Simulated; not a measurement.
# AsH3 on SiC (111), part 3 of 4

The task, for SiC: adsorb AsH3 from several starts and take the binding apart.

DFT PBE+D3(BJ), scalar-relativistic, plane waves, PAW. The steps go on from the part before.

**4. The lowest end once more, with its density**

The COD entry's cell or inner coordinates are ideal or old and differ from later refinements, so a difference from it is no clean test against experiment.

File input.yaml:

```yaml
crystal:
  lattice:
    - [6.1499993378, 0.0, 0.0]
    - [-3.0749996689, 5.3260556598, 0.0]
    - [0.0, 0.0, 25.746235111]
  atoms:
    - { symbol: C, position: [0.5, 0.0, 0.3107250426] }
    - { symbol: C, position: [0.5, 0.5, 0.3107250426] }
    - { symbol: C, position: [0.0, 0.0, 0.3107250426] }
    - { symbol: C, position: [0.0, 0.5, 0.3107250426] }
    - { symbol: Si, position: [0.1666666667, 0.8333333333, 0.3351045946] }
    - { symbol: Si, position: [0.1666666667, 0.3333333333, 0.3351045946] }
    - { symbol: Si, position: [0.6666666667, 0.8333333333, 0.3351045946] }
    - { symbol: Si, position: [0.6666666667, 0.3333333333, 0.3351045946] }
    - { symbol: C, position: [0.6666666667, 0.8333333333, 0.4082432507] }
    - { symbol: C, position: [0.6666666667, 0.3333333333, 0.4082432507] }
    - { symbol: C, position: [0.1666666667, 0.8333333333, 0.4082432507] }
    - { symbol: C, position: [0.1666666667, 0.3333333333, 0.4082432507] }
    - { symbol: Si, position: [0.3327652116, 0.6675076515, 0.4324007928] }
    - { symbol: Si, position: [0.3344002929, 0.1687986347, 0.4304701223] }
    - { symbol: Si, position: [0.834743715, 0.6675068108, 0.4324018079] }
    - { symbol: Si, position: [0.8315221997, 0.1630342583, 0.4339726935] }
    - { symbol: C, position: [0.8387902982, 0.6668201031, 0.5059444024] }
    - { symbol: C, position: [0.8266034675, 0.1531451324, 0.5105296065] }
    - { symbol: C, position: [0.3280630907, 0.6668213072, 0.5059421221] }
    - { symbol: C, position: [0.340505418, 0.1809672511, 0.5019970882] }
    - { symbol: Si, position: [0.5050226726, 0.5100173769, 0.528288595] }
    - { symbol: Si, position: [0.4805807212, -0.001698139, 0.5311878385] }
    - { symbol: Si, position: [-0.0042350082, 0.4914915981, 0.5308841663] }
    - { symbol: Si, position: [0.0177840224, -0.001704354, 0.5311909413] }
    - { symbol: As, position: [1.2657736497, 1.0313210657, 0.6109220481] }
    - { symbol: H, position: [0.9893667009, 0.478707497, 0.5885511012] }
    - { symbol: H, position: [1.1315580381, 0.7626288877, 0.631964011] }
    - { symbol: H, position: [0.5103948232, 0.520791661, 0.586357144] }
basis:
  ecutwfc: 420
kpoints:
  mp_grid: { grid: [3, 3, 1] }
hamiltonian:
  xc: pbe
  dispersion: d3bj
scf:
  occupations: { method: gaussian, width: 0.05 }
output:
  forces: true
  eigenvalues: true
  write_density: true
  volumetric_format: npy
efield:
  axis: 3
  dipole_correction: true
  ramp_width: 0.04
```

Run with:

```bash
$ dft run input.yaml --threads 2 --pin off --max-ram 5120MiB --backend cpu --events-out ev --progress --plain --runs-dir out
```

The log of the run:

```text
[... 51 lines left out ...]
SCF 1 converged in 19 iterations: F = -15543.707733 eV  dr2 = 3.18e-8
SCF converged after 19 iterations
Free energy (F): -15543.707733 eV
Harris-Foulkes:  -15543.707733 eV  (|F-HF|=8.46e-8)
Internal energy: -15543.649962 eV  (E = F + TS)
E sigma→0 (E₀):  -15543.678847 eV
Entropy (-TS):   -0.057771 eV (-2.063 meV/atom)
Fermi energy:    -0.641663 eV
Dipole field:    D = 0.054077 V/Å  (p = 0.252025 e·Å, saw-weighted, corrected)
Work function:   Φ+ = 5.0821 eV   Φ− = 6.4744 eV
Levels:          The Fermi level and band energies are counted from a zero that moves with the ramp; work functions are not
--- Per-component energies (eV) ---
  E_band       = -1041.924744
  E_kinetic    = 1746.331417
  E_local      = -67989.670713  (includes V_loc(G=0)·N_el)
  E_nonlocal   = -40.309659
  E_hartree    = 33262.829694
  E_xc         = -1360.255976
  E_vxc        = -1409.919558  (∫ρ·V_xc dr)
  E_paw        = -9179.450250  (= ΣΔE_a)
  E_vpaw       = 122.619879  (= ΣTr[D̂ρ^β])
  E_aug_tail   = -0.003523  (compensation charges beyond the density's cutoff)
  E_efield     = 0.006814  (sawtooth field / dipole correction)
  E_vefield    = 3.350305  (∫n·V_field dr)
  E_ewald      = 28022.998332
  E_disp       = -6.126100  (pairwise vdW)
  E_smearing   = -0.057771  (= −TS)
  E_closure    = 0.000000  (closes the sum)
  Σ components = -15543.707733   (vs F -15543.707733, Δ=0.00e0)
--- Forces (eV/Å), atoms counted from 1 ---
  atom   1  C     -0.02237700    -0.03330300     2.12434893
  atom   2  C      0.00005437    -0.02169301     2.13732346
  atom   3  C      0.02239983    -0.03337068     2.12422594
  atom   4  C     -0.00001379     0.09303872     2.09465939
  atom   5  Si    -0.00002335    -0.00922675    -2.66507571
  atom   6  Si    -0.02827617    -0.00586402    -2.74446696
  atom   7  Si     0.00002826    -0.00835220    -2.58811603
  atom   8  Si     0.02830998    -0.00586044    -2.74458276
  atom   9  C      0.00019677    -0.05357698     0.71820211
  atom  10  C      0.55607359     0.00626615     0.59439228
  atom  11  C      0.00002049     0.06608276     0.35864757
  atom  12  C     -0.55548681     0.00628406     0.59395975
  atom  13  Si    -0.00051030     0.00014682    -0.00022225
  atom  14  Si     0.00001223    -0.00154576     0.00274308
  atom  15  Si     0.00080940     0.00033972    -0.00029377
  atom  16  Si     0.00011808    -0.00119998    -0.00181017
  atom  17  C     -0.00035050    -0.00355698    -0.00187072
  atom  18  C     -0.00020113     0.00442739    -0.00195072
  atom  19  C      0.00033726    -0.00342855    -0.00171772
  atom  20  C      0.00011790    -0.00386174    -0.00380062
  atom  21  Si     0.00002053    -0.00054469     0.01138026
  atom  22  Si    -0.01551512     0.00070043     0.00215497
  atom  23  Si    -0.00006456    -0.00042087    -0.02383779
  atom  24  Si     0.01525269     0.00034960     0.00207967
  atom  25  As    -0.00037144     0.00751856    -0.00685034
  atom  26  H     -0.00006891     0.00276169     0.01934756
  atom  27  H     -0.00047109    -0.00558353     0.00258774
  atom  28  H     -0.00002034     0.00348262    -0.00162822
  max |Σ_I F_I| component: 1.71e-4 eV/Å
--- Band table (eV; the first three rows and the last of 5) ---
  k-point 0: bands = ["-35.3443", "-35.3383", "-35.2821", "-35.2707", "-35.2431", "-16.2696", "-14.9986", "-13.2762", "-13.0422", "-12.9378", "-12.8621", "-12.4169", "-12.3232", "-12.2869", "-11.2801", "-10.8951", "-10.8775", "-10.8629", "-9.4594", "-9.3026", "-9.2799", "-8.7770", "-8.6943", "-8.6153", "-8.2974", "-7.7345", "-7.7333", "-7.7193", "-5.8274", "-5.7661", "-4.9858", "-4.8993", "-4.7203", "-4.4997", "-4.3148", "-4.1452", "-4.1245", "-4.1132", "-3.5164", "-3.3000", "-3.2395", "-3.2388", "-3.1475", "-2.8859", "-2.5547", "-2.1590", "-2.1423", "-2.0599", "-2.0550", "-2.0487", "-1.8118", "-1.6798", "-1.6433", "-0.8924", "-0.6888", "-0.6827", "-0.6545", "-0.6134", "-0.6131", "0.8400", "1.0000", "1.2144", "2.0084", "2.6712", "2.8066", "2.8654", "3.0282", "3.6201", "3.6829", "3.8172", "4.4071", "4.4272", "4.5814", "4.8175", "4.9217", "5.1212", "5.1759", "5.3596", "5.5304", "5.5588", "5.7963", "6.1032", "6.1741", "6.1892", "6.3420"]
  k-point 1: bands = ["-35.3443", "-35.3383", "-35.2821", "-35.2707", "-35.2431", "-15.7938", "-14.5454", "-14.4363", "-13.3342", "-13.2279", "-13.1823", "-12.8219", "-12.3431", "-12.2814", "-11.6393", "-11.0875", "-10.8119", "-10.8090", "-8.8239", "-8.6901", "-8.3857", "-8.2696", "-8.1441", "-7.9337", "-7.3435", "-7.0076", "-6.9789", "-6.2479", "-5.8924", "-5.6862", "-5.6099", "-5.4199", "-5.3850", "-5.0925", "-4.8970", "-4.7091", "-4.3934", "-4.1488", "-3.9676", "-3.8222", "-3.7660", "-3.7272", "-3.5054", "-3.2696", "-3.2512", "-2.9525", "-2.8792", "-2.8181", "-2.5536", "-2.4524", "-2.3301", "-2.0702", "-1.7480", "-1.5041", "-1.0334", "-0.7418", "-0.7114", "-0.6135", "-0.5940", "1.5986", "2.0048", "2.0176", "2.9234", "3.1605", "3.2553", "3.7637", "3.9042", "3.9868", "4.2950", "4.5122", "4.7155", "4.9333", "4.9632", "4.9851", "5.4252", "5.4387", "5.4694", "5.7290", "5.8987", "6.0852", "6.2368", "6.2407", "6.3907", "6.4457", "6.6110"]
  k-point 2: bands = ["-35.3443", "-35.3383", "-35.2821", "-35.2707", "-35.2431", "-15.7958", "-14.5639", "-14.4089", "-13.3253", "-13.2499", "-13.1713", "-12.8218", "-12.3628", "-12.2644", "-11.6393", "-11.1078", "-10.8172", "-10.8006", "-8.8106", "-8.7649", "-8.2933", "-8.2474", "-8.0721", "-8.0057", "-7.3466", "-7.0011", "-6.9850", "-6.1655", "-5.9485", "-5.7531", "-5.5929", "-5.5655", "-5.2923", "-5.0941", "-4.8103", "-4.7596", "-4.3948", "-4.1808", "-3.9224", "-3.7993", "-3.7604", "-3.6556", "-3.5711", "-3.4724", "-3.0926", "-2.9446", "-2.8503", "-2.8170", "-2.6477", "-2.4233", "-2.2844", "-2.0930", "-1.7499", "-1.5420", "-1.0332", "-0.7429", "-0.7027", "-0.6167", "-0.6025", "1.5755", "1.9349", "2.3767", "2.8206", "3.1537", "3.4384", "3.5671", "3.8956", "3.9725", "4.2219", "4.4760", "4.6756", "4.7803", "4.8966", "5.1883", "5.3338", "5.4289", "5.5890", "5.7088", "5.8647", "6.0048", "6.1688", "6.2780", "6.3473", "6.4779", "6.5879"]
  k-point 4: bands = ["-35.3443", "-35.3383", "-35.2821", "-35.2707", "-35.2431", "-15.7958", "-14.5639", "-14.4089", "-13.3252", "-13.2499", "-13.1713", "-12.8218", "-12.3629", "-12.2644", "-11.6393", "-11.1078", "-10.8172", "-10.8006", "-8.8107", "-8.7649", "-8.2933", "-8.2474", "-8.0722", "-8.0055", "-7.3466", "-7.0010", "-6.9850", "-6.1655", "-5.9485", "-5.7531", "-5.5928", "-5.5655", "-5.2922", "-5.0941", "-4.8101", "-4.7594", "-4.3949", "-4.1807", "-3.9224", "-3.7993", "-3.7605", "-3.6556", "-3.5711", "-3.4724", "-3.0927", "-2.9447", "-2.8503", "-2.8170", "-2.6479", "-2.4234", "-2.2844", "-2.0931", "-1.7499", "-1.5421", "-1.0332", "-0.7429", "-0.7027", "-0.6167", "-0.6025", "1.5755", "1.9356", "2.3765", "2.8195", "3.1545", "3.4387", "3.5671", "3.8957", "3.9727", "4.2221", "4.4759", "4.6755", "4.7801", "4.8965", "5.1881", "5.3338", "5.4290", "5.5889", "5.7088", "5.8648", "6.0046", "6.1688", "6.2782", "6.3470", "6.4777", "6.5878"]
```

Run time: 39 s. Hardware: 2 threads of Arm Neoverse V1, shared host; peak memory 1.2 GiB.

From the log: work function 5.08 eV (top face), 6.47 eV (bottom face); dipole along +c 0.252 e·Å per cell.

Plane-averaged electrostatic potential energy of an electron across the slab, counted from the Fermi level:

(z (Å), V (eV)): (2.00, 6.47), (2.29, 6.47), (2.86, 6.47), (3.15, 6.47), (3.72, 6.47), (4.00, 6.47), (4.58, 6.47), (4.86, 6.47), (5.15, 6.47), (5.72, 6.44), (6.01, 6.40), (6.58, 6.06), (6.87, 5.50), (7.44, 0.79), (7.72, -5.78), (8.01, -12.40), (8.58, -14.22), (8.87, -11.39), (9.44, -1.13), (9.73, 0.44), (10.30, -8.72), (10.58, -14.70), (10.87, -16.23), (11.44, -10.81), (11.73, -5.16), (12.30, 0.13), (12.59, -3.46), (13.16, -15.17), (13.45, -16.02), (13.73, -13.91), (14.30, -3.97), (14.59, 0.12), (15.16, 0.55), (15.45, 1.75), (16.02, 2.25), (16.31, 2.08), (16.59, 3.36), (17.16, 4.77), (17.45, 4.95), (18.02, 5.06), (18.31, 5.07), (18.88, 5.08), (19.17, 5.08), (19.45, 5.08), (20.02, 5.08), (20.31, 5.08), (20.88, 5.08), (21.17, 5.08), (21.74, 5.08), (22.03, 5.08)

Density in a lattice plane of the grid's cell (edges 6.15 and 25.75 Å, at 0.500 of the third edge), which holds C and Si and H. It is the smooth density of the valence electrons, not physical close to the nuclei.

Values in e/Å³, 12 rows by 6 columns:
```
0.00 0.00 0.00 0.00 0.00 0.00
0.00 0.00 0.00 0.00 0.00 0.00
0.00 0.00 0.00 0.00 0.00 0.00
0.00 0.00 0.00 0.00 0.00 0.00
1.55 0.09 0.09 1.48 0.09 0.09
0.26 0.44 0.43 0.28 0.42 0.45
0.09 0.54 0.53 0.09 0.54 0.53
0.98 0.45 0.46 0.99 0.46 0.46
0.03 0.01 0.01 0.03 0.01 0.01
0.00 0.00 0.00 0.00 0.00 0.00
0.00 0.00 0.00 0.00 0.00 0.00
0.00 0.00 0.00 0.00 0.00 0.00
```
Columns run along the first of these edges and rows up along the second, over one cell in 6 and 12 even steps from the bottom left corner. Atoms in the plane (fractional): C at (0.50, 0.31), C at (1.00, 0.31), Si at (0.51, 0.53), Si at (1.00, 0.53), H at (0.99, 0.59), H at (0.51, 0.59).

[end of part 3 of 4]
